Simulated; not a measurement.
**ZnC2O4: ¹⁷O NMR of the central transition**

Cell: a computed structure from the Materials Project (it need not be an observed phase).

Space group P2_1/c (No. 14); a = 5.3844, b = 5.3117, c = 6.3235 Å, β = 119.59°.

```
site  Wyckoff  site symmetry       x       y       z
  Zn       2a             -1  0.0000  0.0000  0.0000
   C       4e              1  0.5456  0.1124  0.0900
  O7       4e              1  0.3610  0.3009  0.6393
  O9       4e              1  0.2012  0.8046  0.8242
```

One atom of each set is listed.

Level of theory: DFT, PBE, plane waves and PAW, scalar-relativistic, 420 eV cutoff, Γ-centred 7×6×6 k-points, Fermi–Dirac smearing 0.05 eV.

¹⁷O has I = 5/2 and Q = -25.58 mb (Pyykkö 2018); at 21.1 T its Larmor frequency is ν₀ = 121.8 MHz. Only the quadrupole interaction is simulated: positions count from each site's isotropic chemical shift, and J coupling is left out, as are shift anisotropy and dipolar coupling, which fast spinning averages.

**Question.** Give C_Q, η, the quadrupolar product P_Q = |C_Q|(1 + η²/3)^½, the second-order isotropic shift and the breadth of the pattern (fast magic-angle spinning) for each O site.

**Answer.** 

| site | first shell | C_Q (MHz) | η | P_Q (MHz) | δ_QIS (ppm) | breadth (kHz) |
| --- | --- | --- | --- | --- | --- | --- |
| O7 | 1 C at 1.27 Å, 1 Zn at 2.00 Å, angle 114° | -5.85 | 0.95 | 6.68 | -18.0 | 4.85 |
| O9 | 1 C at 1.27 Å, 2 Zn at 2.16–2.41 Å | -5.67 | 0.84 | 6.31 | -16.1 | 4.41 |

δ_QIS = −(ν_Q²/30ν₀²)[I(I+1) − 3/4](1 + η²/3) × 10⁶ ppm with ν_Q = 3|C_Q|/[2I(2I−1)]; it falls as 1/B₀² in ppm, and the breadth as 1/B₀ in kHz.

The largest force is 0.3 eV/Å, so the atoms aren't at the calculated equilibrium and relaxing them would move these values.

A run of the calculation behind this (14 atoms in its input) took 27 s (wall time) on one thread of AMD EPYC 9R45 (Zen 5). Command: `dft run input.yaml --threads 1 --pin off --max-ram 2560MiB --backend cpu --events-out ev --progress --plain --runs-dir out`. The host was shared, and the program was a development build.
